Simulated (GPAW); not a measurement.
CdAu in GPAW: convergence with bands over the usual count

CdAu:

```
Au Cd
1.0
     3.32000    0.00000    0.00000
     0.00000    3.32000    0.00000
     0.00000    0.00000    3.32000
Au Cd
1 1
Direct
  0.00000 0.00000 0.00000
  0.50000 0.50000 0.50000
```

```yaml
Program: GPAW 26.7.0
Task: convergence study
Functional: PBE
Potentials_or_basis: GPAW PAW data sets (gpaw-data 1.2.1)
Cutoff: 600 eV
Basis: pw
k_mesh: 8 × 8 × 8
Occupations: fermi-dirac, width 0.05 eV
Spin: no spin polarisation
```

These are the settings of the first run; the series varies bands over the usual count, with any setting tied to it.

Hardware: 1 thread of Intel(R) Xeon(R) 6975P-C (Granite Rapids) (shared host).

| bands over the usual count | energy less the tightest run, at zero smearing (meV/atom) | SCF cycles | CPU time (s) | peak memory (GiB) |
| --- | --- | --- | --- | --- |
| 0.72 | 0.00 | 9 | 6 | 0.15 |
| 0.8 | 0.00 | 9 | 6.4 | 0.15 |
| 0.9 | 0.00 | 9 | 7 | 0.16 |
| 1 | 0.00 | 9 | 7.5 | 0.16 |
| 1.3 | 0.00 | 9 | 9.5 | 0.16 |
| 1.7 | 0.00 | 9 | 11 | 0.17 |
| 2.5 | 0.00 | 9 | 16 | 0.18 |

Against the tightest run, the energy stays within 1 meV/atom from 0.72 on. The tightest run that finished is the yardstick and may itself not be fully converged.

 The run has no spin-orbit coupling, so splittings on Au are missing.
